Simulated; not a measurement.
## LiH₂N: field gradients at two levels of theory

Cell: an entry of the Crystallography Open Database (COD) whose atoms were relaxed with PBE, the cell held.

```cif
data_LiH2N
_symmetry_space_group_name_H-M 'I-4'
_symmetry_Int_Tables_number 82
_cell_length_a 5.0370
_cell_length_b 5.0370
_cell_length_c 10.2800
_cell_angle_alpha 90.000
_cell_angle_beta 90.000
_cell_angle_gamma 90.000
loop_
_atom_site_label
_atom_site_type_symbol
_atom_site_symmetry_multiplicity
_atom_site_Wyckoff_symbol
_atom_site_fract_x
_atom_site_fract_y
_atom_site_fract_z
Li1 Li 2 a 0.0000 0.0000 0.0000
Li2 Li 2 c 0.0000 0.5000 0.2500
Li3 Li 4 f 0.0000 0.5000 0.0052
H5 H 8 g 0.4085 0.3397 0.1239
H9 H 8 g 0.2293 0.1185 0.1930
N N 8 g 0.2283 0.2465 0.1151
```

One atom of each set is listed; the run and its k-mesh use a cell of 16 atoms with edges of 6.25, 6.25, 6.25 Å.

First run. Computed with an electronic-structure code: DFT, PBE, plane waves and PAW, scalar-relativistic, 420 eV cutoff, Γ-centred 8×8×8 k-points, Fermi–Dirac smearing 0.02 eV.

```tsv
site	V_zz (10²¹ V/m²)	η
Li1	0.16	0.00
Li2	-0.11	0.00
Li3	0.11	0.81
H5	3.73	0.10
H9	3.64	0.11
N	-6.98	0.86
```

Second run. The same atoms and settings, except that the functional is r2SCAN and the cutoff is 500 eV.

Question: What does the second run give?

Answer: 

```tsv
site	V_zz	η	change of V_zz
Li1	0.15	0.00	-0.01
Li2	-0.095	0.00	+0.01
Li3	0.10	0.83	-0.01
H5	3.70	0.10	-0.03
H9	3.61	0.11	-0.03
N	-7.34	0.85	-0.36
```

The largest change of V_zz is on N, from -6.98 to -7.34. In per cent, |V_zz| changes by -1 on H, +5 on N (all sites that start above 0.5).

With these PAW files V_zz is typically within 2 to 3 % of all-electron values, but misses above 10 % occur on Li.
For the second run: The largest force is 0.3 eV/Å, so the atoms aren't at the calculated equilibrium and relaxing them would move these values.

Time and hardware: of two timed runs behind this (inputs of 16 atoms), the shorter took 35 s of wall time and the longer 55 s, on one thread of Intel Xeon 6975P-C (Granite Rapids). Launch command: `dft run input.yaml --threads 1 --pin off --max-ram 2560MiB --backend cpu --events-out ev --progress --plain --runs-dir out`. The hosts were shared, and the program was a development build.
